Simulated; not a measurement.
Runs of the program on YSb. The structure is cubic, space group Fm-3m (No. 225). The conventional cell has a = 6.190 Å, b = 6.190 Å, c = 6.190 Å, α = 90.00°, β = 90.00°, γ = 90.00°. Sb (site symmetry m-3m) has 6 Y at 3.10 Å as nearest neighbours. Around Y (site symmetry m-3m) lie 6 Sb at 3.10 Å.

```csv
task,level,cell,k mesh,cutoff (eV),smearing,gap on the mesh (eV),pressure (GPa),V0 of scaled cells (Å³/atom),relaxed volume (Å³/atom),B0 (GPa)
band structure,PBEsol,as given,8 × 8 × 8,182,fermi-dirac 0.05 eV,-,-2.1,-,-,-
single point,LDA,as given,8 × 8 × 8,182,gaussian 0.1 eV,none,-3.9,-,-,-
relaxation of cell and atoms,PBEsol+D3(BJ),relaxed,8 × 8 × 8,-,fermi-dirac 0.05 eV,-,0.0,-,(b),-
band structure,LDA,as given,8 × 8 × 8,182,fermi-dirac 0.05 eV,-,-3.9,-,-,-
relaxation of cell and atoms,RPBE+D3(BJ),relaxed,8 × 8 × 8,-,fermi-dirac 0.05 eV,-,0.0,-,23.19,-
phonons,PBEsol,as given,6 × 6 × 6,195,fermi-dirac 0.05 eV,none,-,-,-,-
equation of state,r2SCAN,as given,8 × 8 × 8,-,fermi-dirac 0.05 eV,-,-,29.93,-,63
equation of state,PBEsol,as given,8 × 8 × 8,-,fermi-dirac 0.05 eV,-,-,28.63,-,(a)
```

Alike in all rows: potentials or basis all-electron LAPW, scalar-relativistic; no spin polarisation; basis error allowed 0.001 eV/atom.

Estimate the missing entries.

(a) 66; (b) 27.52.

Caveats: spin-orbit coupling is left out, which moves the levels of the heavy elements (some runs); the volume moved by over 15 % (some runs); the volume moved by -22 % from the deposited cell, more than functionals usually miss (some runs); the k mesh is thin for a metal, which can move the energy by tens of meV per atom (some runs); a metal's response needs a denser mesh (some runs).

A k mesh can miss the band edges, and the runs leave out spin-orbit coupling on Sb, Y.

A gap of «none» marks a metal or a gap under the smearing width.

Runs at the PBE level aren't shown here.

Run times: 8 timed runs behind this took 5 to 88 s of wall time each (median 20 s), on one thread of various Arm Neoverse and Intel Xeon processors. Of these: LDA single point (2 atoms), 5 s; LDA band structure (2 atoms), 8.5 s; PBEsol+D3(BJ) cell relaxation (2 atoms), 20 s; PBEsol phonon run, 21 s; PBEsol equation of state (2 atoms), 62 s; r2SCAN equation of state (2 atoms), 88 s. The times give a sense of scale, and aren't a controlled comparison. The hosts were shared, and the program was a development build.
